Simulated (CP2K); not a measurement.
# Cr (P-1) in CP2K: convergence with eps default

Aim: find how far eps default must go before the results for Cr settle, at LDA. This setting moves, with any that are tied to it; all else stays.

Everything below comes from runs of CP2K 2026.2. Logs are shortened: lines on timing, memory, paths and dates and some standing lists are left out, and cuts for length are marked.

**1. The crystal as given**

The typed cell holds 1 atom: a = 2.562 Å, b = 2.541 Å, c = 2.350 Å, α = 105.10°, β = 107.45°, γ = 114.24°.

This isn't the form of Cr at room conditions, which is bcc.

**2. With eps default 1.0E-6**

cr_converge.inp reads:

```
&GLOBAL
  PROJECT cr_converge
  RUN_TYPE ENERGY_FORCE
  PRINT_LEVEL LOW
&END GLOBAL
&FORCE_EVAL
  METHOD QS
  STRESS_TENSOR ANALYTICAL
  &DFT
    BASIS_SET_FILE_NAME BASIS_MOLOPT
    POTENTIAL_FILE_NAME GTH_POTENTIALS
    UKS T
    MULTIPLICITY 5
    &MGRID
      CUTOFF 500
      REL_CUTOFF 60
      NGRIDS 5
    &END MGRID
    &QS
      METHOD GPW
      EPS_DEFAULT 1.0E-6
    &END QS
    &KPOINTS
      SCHEME MONKHORST-PACK 10 10 10
      GAMMA_CENTERED T
      SYMMETRY T
      SYMMETRY_BACKEND SPGLIB
    &END KPOINTS
    &SCF
      SCF_GUESS ATOMIC
      EPS_SCF 1.0E-6
      MAX_SCF 150
      ADDED_MOS 11 15
      CHOLESKY OFF
      EPS_EIGVAL 1.0E-7
      &DIAGONALIZATION ON
        ALGORITHM STANDARD
      &END DIAGONALIZATION
      &MIXING ON
        METHOD PULAY_MIXING
        ALPHA 0.4
        BETA 1.5
        NBUFFER 6
      &END MIXING
      &SMEAR ON
        METHOD FERMI_DIRAC
        ELECTRONIC_TEMPERATURE 580.23
      &END SMEAR
    &END SCF
    &XC
      &XC_FUNCTIONAL
        &LDA_X
        &END LDA_X
        &LDA_C_PW
        &END LDA_C_PW
      &END XC_FUNCTIONAL
    &END XC
    &PRINT
      &KPOINTS ON
      &END KPOINTS
      &MULLIKEN ON
      &END MULLIKEN
      &MO ON
        ENERGIES T
        OCCUPATION_NUMBERS T
        &EACH
          QS_SCF 0
        &END EACH
        ADD_LAST NUMERIC
      &END MO
    &END PRINT
  &END DFT
  &SUBSYS
    &CELL
      ABC 2.5615886346 2.5412323270 2.3500622308
      ALPHA_BETA_GAMMA 105.0954049847 107.4503941890 114.2434404512
      PERIODIC XYZ
    &END CELL
    &COORD
      Cr  0.0000000000 0.0000000000 0.0000000000
    &END COORD
    &KIND Cr
      BASIS_SET DZVP-MOLOPT-SR-GTH-q14
      POTENTIAL GTH-PADE-q14
      MAGNETIZATION 3.0
    &END KIND
    &PRINT
      &ATOMIC_COORDINATES ON
      &END ATOMIC_COORDINATES
      &CELL ON
      &END CELL
    &END PRINT
  &END SUBSYS
  &PRINT
    &FORCES ON
    &END FORCES
    &STRESS_TENSOR ON
    &END STRESS_TENSOR
  &END PRINT
&END FORCE_EVAL
```

Potentials or basis: GTH_POTENTIALS Cr GTH-PADE-q14; DZVP-MOLOPT-SR-GTH basis.

The run is started by

```sh
OMP_NUM_THREADS=1 cp2k.psmp -i cr_converge.inp -o cr_converge.out
```

cr_converge.out:

```text

 CP2K| version string:                                       CP2K version 2026.2
 CP2K| Input file name                                           cr_converge.inp

 GLOBAL| Force Environment number                                              1
 GLOBAL| Basis set file name                                        BASIS_MOLOPT
 GLOBAL| Potential file name                                      GTH_POTENTIALS
 GLOBAL| MM Potential file name                                     MM_POTENTIAL
 GLOBAL| Coordinate file name                                      __STD_INPUT__
 GLOBAL| Method name                                                        CP2K
 GLOBAL| Project name                                                cr_converge
 GLOBAL| Run type                                                   ENERGY_FORCE
 GLOBAL| FFT library                                                       FFTW3
[... 8 lines left out ...]
 GLOBAL| CPU model name                                                  UNKNOWN

 CELL| Volume [angstrom^3]:                                            11.943279
 CELL| Vector a [angstrom]:       2.562     0.000     0.000   |a| =     2.561589
 CELL| Vector b [angstrom]:      -1.043     2.317     0.000   |b| =     2.541232
 CELL| Vector c [angstrom]:      -0.705    -0.989     2.012   |c| =     2.350062
 CELL| Angle (b,c), alpha [degree]:                                   105.095405
 CELL| Angle (a,c), beta  [degree]:                                   107.450394
 CELL| Angle (a,b), gamma [degree]:                                   114.243440
 CELL| Numerically orthorhombic:                                              NO
 CELL| Periodicity                                                           XYZ

 CELL_REF| Volume [angstrom^3]:                                        11.943279
 CELL_REF| Vector a [angstrom     2.562     0.000     0.000   |a| =     2.561589
 CELL_REF| Vector b [angstrom    -1.043     2.317     0.000   |b| =     2.541232
 CELL_REF| Vector c [angstrom    -0.705    -0.989     2.012   |c| =     2.350062
 CELL_REF| Angle (b,c), alpha [degree]:                               105.095405
 CELL_REF| Angle (a,c), beta  [degree]:                               107.450394
 CELL_REF| Angle (a,b), gamma [degree]:                               114.243440
 CELL_REF| Numerically orthorhombic:                                          NO
 CELL_REF| Periodicity                                                       XYZ
[... 9 lines left out ...]
 TOTAL NUMBERS AND MAXIMUM NUMBERS

  Total number of            - Atomic kinds:                                   1
                             - Atoms:                                          1
                             - Shell sets:                                     1
                             - Shells:                                         8
                             - Primitive Cartesian functions:                  6
                             - Cartesian basis functions:                     31
                             - Spherical basis functions:                     26

  Maximum angular momentum of- Orbital basis functions:                        3
                             - Local part of the GTH pseudopotential:          2
                             - Non-local part of the GTH pseudopotential:      3

 MODULE QUICKSTEP: ATOMIC COORDINATES IN ANGSTROM

   Atom Kind Element         X             Y             Z       Z(eff)     Mass
[... 98 lines left out ...]

 SCF WAVEFUNCTION OPTIMIZATION

  Step     Update method      Time    Convergence         Total energy    Change
  ------------------------------------------------------------------------------
     1 NoMix/Diag. 0.40E+00    3.8     0.36353414       -86.8798013953 -8.69E+01
     2 Pulay/Diag. 0.40E+00    3.8     0.08610234       -89.3663022574 -2.49E+00
     3 Pulay/Diag. 0.40E+00    3.8     0.11873618       -87.6394194276  1.73E+00
     4 Pulay/Diag. 0.40E+00    3.8     0.08096366       -87.0764399999  5.63E-01
     5 Pulay/Diag. 0.40E+00    3.8     0.01626374       -86.8202935569  2.56E-01
     6 Pulay/Diag. 0.40E+00    3.8     0.00826181       -86.8245527102 -4.26E-03
     7 Pulay/Diag. 0.40E+00    3.8     0.00172772       -86.8047414526  1.98E-02
     8 Pulay/Diag. 0.40E+00    3.8     0.00015379       -86.8061158064 -1.37E-03
     9 Pulay/Diag. 0.40E+00    3.8     0.00008822       -86.8060793622  3.64E-05
    10 Pulay/Diag. 0.40E+00    3.8     0.00001063       -86.8058695155  2.10E-04
    11 Pulay/Diag. 0.40E+00    3.8     0.00000172       -86.8059921364 -1.23E-04
    12 Pulay/Diag. 0.40E+00    3.9     0.00000021       -86.8059640305  2.81E-05

  *** SCF run converged in    12 steps ***

  Electronic density on regular grids:        -13.9999413867        0.0000586133
  Core density on regular grids:               13.9999962197       -0.0000037803
  Total charge density on r-space grids:        0.0000548331
  Total charge density g-space grids:           0.0000548331

  Overlap energy of the core charge distribution:               0.00000000000000
  Self energy of the core charge distribution:               -149.43399780454087
  Core Hamiltonian energy:                                     40.11558469844931
  Hartree energy:                                              32.36557548980121
  Exchange-correlation energy:                                 -9.85286395419614
  Electronic entropic energy:                                  -0.00026245983589
  Fermi energy:                                                 0.52976367051074

  Total energy:                                               -86.80596403053691
  Total energy (extrapolated to T->0):                        -86.80583280061897

 MO| ALPHA EIGENVALUES AND OCCUPATION NUMBERS FOR K POINT 1
 MO|
 MO|  Index      Eigenvalue [a.u.]        Eigenvalue [eV]             Occupation
 MO|      1              -2.133144             -58.045809               1.000000
 MO|      2              -1.056050             -28.736591               1.000000
 MO|      3              -1.048680             -28.536026               1.000000
 MO|      4              -1.037006             -28.218376               1.000000
 MO|      5               0.406094              11.050366               1.000000
 MO|      6               0.427646              11.636828               1.000000
[... 356 lines left out ...]
 MO|     19               2.138613              58.194618               0.000000
 MO|     20               2.543156              69.202796               0.000000
 MO| Sum:                                                               7.000000
 MO| E(Fermi):            0.529764 a.u.         14.415603 eV
 MO| Band gap:            0.006394 a.u.          0.173999 eV

 [... the levels of further k-points ...]

  Integrated spin density:                                          0.0000000238
  Integrated absolute spin density:                                 0.0000002932

 !-----------------------------------------------------------------------------!
                     Mulliken Population Analysis

 #  Atom  Element  Kind  Atomic population (alpha,beta) Net charge  Spin moment
       1     Cr       1         7.000000     7.000000    -0.000000     0.000000
 # Total charge and spin        7.000000     7.000000    -0.000000     0.000000

 !-----------------------------------------------------------------------------!

 ENERGY| Total FORCE_EVAL ( QS ) energy [hartree]            -86.805967597699208

 FORCES| Atomic forces [hartree/bohr]
 FORCES|   Atom     x               y               z               |f|
 FORCES|      1 -3.42507228E-15  1.28914451E-14 -1.09938825E-14   1.72854253E-14
 FORCES| Sum    -3.42507228E-15  1.28914451E-14 -1.09938825E-14
 FORCES| Total atomic force                                       1.72854253E-14

 STRESS| Analytical stress tensor [bar]
 STRESS|                        x                   y                   z
 STRESS|      x       -2.76007650195E+05   9.71318767079E+04  -1.05455932520E+04
 STRESS|      y        9.71318767079E+04  -1.86748830988E+05  -6.56635020243E+04
 STRESS|      z       -1.05455932520E+04  -6.56635020243E+04  -2.27547770401E+05
 STRESS| 1/3 Trace                                            -2.30101417195E+05
 STRESS| Determinant                                          -8.23657468596E+15

 STRESS| Eigenvectors and eigenvalues of the analytical stress tensor [bar]
 STRESS|                        1                   2                   3
 STRESS| Eigenvalues  -3.45264677675E+05  -2.49378417700E+05  -9.56611562093E+04
 STRESS|      x           0.774277566346      0.446953829356      0.448025138444
 STRESS|      y          -0.579649352557      0.216762343463      0.785506661039
 STRESS|      z          -0.253970231196      0.867897667286     -0.426910717581
```

Run time: 52 s. Hardware: 1 thread of Arm Neoverse V2, shared host; peak memory 0.25 GiB.

What came out:

- Free energy: -2362.1105 eV
- Pressure: -23.0 GPa
- Net moment: 0.00 μB per cell
- Absolute moment: 0.00 μB per cell

**3. With eps default 1.0E-7**

cr_converge.inp, as its differences from that of step 2:

```diff
@@ -20,3 +20,3 @@
       METHOD GPW
-      EPS_DEFAULT 1.0E-6
+      EPS_DEFAULT 1.0E-7
     &END QS
```

Potentials or basis: GTH_POTENTIALS Cr GTH-PADE-q14; DZVP-MOLOPT-SR-GTH basis.

The run is started by

```sh
OMP_NUM_THREADS=1 cp2k.psmp -i cr_converge.inp -o cr_converge.out
```

It took 64 s on 1 thread of Arm Neoverse V2, shared host; peak memory 0.26 GiB.

Results:

- Free energy: -2362.1128 eV
- Pressure: -23.3 GPa
- Net moment: 0.00 μB per cell
- Absolute moment: 0.00 μB per cell

**4. With eps default 1.0E-8**

cr_converge.inp, as its differences from that of step 3:

```diff
@@ -20,3 +20,3 @@
       METHOD GPW
-      EPS_DEFAULT 1.0E-7
+      EPS_DEFAULT 1.0E-8
     &END QS
```

The run is started by

```sh
OMP_NUM_THREADS=1 cp2k.psmp -i cr_converge.inp -o cr_converge.out
```

Wall time 80 s (1 thread of Arm Neoverse V2, shared host); peak memory 0.27 GiB.

Results:

```yaml
Free_energy: -2362.1131 eV
Pressure: -23.3 GPa
Net_moment: 0.00 μB per cell
Absolute_moment: 0.00 μB per cell
```

**5. With eps default 1.0E-9**

cr_converge.inp, as its differences from that of step 4:

```diff
@@ -20,3 +20,3 @@
       METHOD GPW
-      EPS_DEFAULT 1.0E-8
+      EPS_DEFAULT 1.0E-9
     &END QS
```

The run is started by

```sh
OMP_NUM_THREADS=1 cp2k.psmp -i cr_converge.inp -o cr_converge.out
```

Run time: 90 s. Hardware: 1 thread of Arm Neoverse V2, shared host; peak memory 0.28 GiB.

What came out:

```yaml
Free_energy: -2362.1131 eV
Pressure: -23.3 GPa
Net_moment: 0.00 μB per cell
Absolute_moment: 0.00 μB per cell
```

**6. With eps default 1.0E-10**

cr_converge.inp, as its differences from that of step 5:

```diff
@@ -20,3 +20,3 @@
       METHOD GPW
-      EPS_DEFAULT 1.0E-9
+      EPS_DEFAULT 1.0E-10
     &END QS
```

Potentials or basis: GTH_POTENTIALS Cr GTH-PADE-q14; DZVP-MOLOPT-SR-GTH basis.

The run is started by

```sh
OMP_NUM_THREADS=1 cp2k.psmp -i cr_converge.inp -o cr_converge.out
```

Run time: 1.8 min. Hardware: 1 thread of Arm Neoverse V2, shared host; peak memory 0.29 GiB.

It converged, with:

```
Free energy     : -2362.1131 eV
Pressure        : -23.3 GPa
Net moment      : 0.00 μB per cell
Absolute moment : 0.00 μB per cell
```

**7. With eps default 1.0E-11**

cr_converge.inp, as its differences from that of step 6:

```diff
@@ -20,3 +20,3 @@
       METHOD GPW
-      EPS_DEFAULT 1.0E-10
+      EPS_DEFAULT 1.0E-11
     &END QS
```

The run is started by

```sh
OMP_NUM_THREADS=1 cp2k.psmp -i cr_converge.inp -o cr_converge.out
```

It took 2 min on 1 thread of Arm Neoverse V2, shared host; peak memory 0.3 GiB.

Results (log left out):

```yaml
Free_energy: -2362.1131 eV
Pressure: -23.3 GPa
Net_moment: 0.00 μB per cell
Absolute_moment: 0.00 μB per cell
```

**8. With eps default 1.0E-12**

cr_converge.inp, as its differences from that of step 7:

```diff
@@ -20,3 +20,3 @@
       METHOD GPW
-      EPS_DEFAULT 1.0E-11
+      EPS_DEFAULT 1.0E-12
     &END QS
```

The run is started by

```sh
OMP_NUM_THREADS=1 cp2k.psmp -i cr_converge.inp -o cr_converge.out
```

It took 2.3 min on 1 thread of Arm Neoverse V2, shared host; peak memory 0.31 GiB.

Results (log left out):

* Free energy: -2362.1131 eV
* Pressure: -23.3 GPa
* Net moment: 0.00 μB per cell
* Absolute moment: 0.00 μB per cell

**9. Summary**

```
eps default  energy less the tightest run, at zero smearing (meV/atom)  pressure (GPa)  SCF cycles  CPU time (s)  peak memory (GiB)
     1.0E-6                                                       2.56          -23.01          12            52               0.25
     1.0E-7                                                       0.25          -23.28          12            64               0.26
     1.0E-8                                                       0.02          -23.32          12            80               0.27
     1.0E-9                                                       0.00          -23.32          12            90               0.28
    1.0E-10                                                       0.00          -23.32          12           110               0.29
    1.0E-11                                                       0.00          -23.32          12           120                0.3
    1.0E-12                                                       0.00          -23.32          12           140               0.31
```

Against the tightest run, the energy stays within 1 meV/atom from 1.0E-7 on; the pressure stays within 0.1 GPa from 1.0E-7 on. The tightest run that finished is the yardstick and may itself not be fully converged.

Caveats: the starting moments collapsed, and a magnetic state may lie lower; the basis of atomic orbitals isn't converged, which shifts pressures, moduli and gaps.
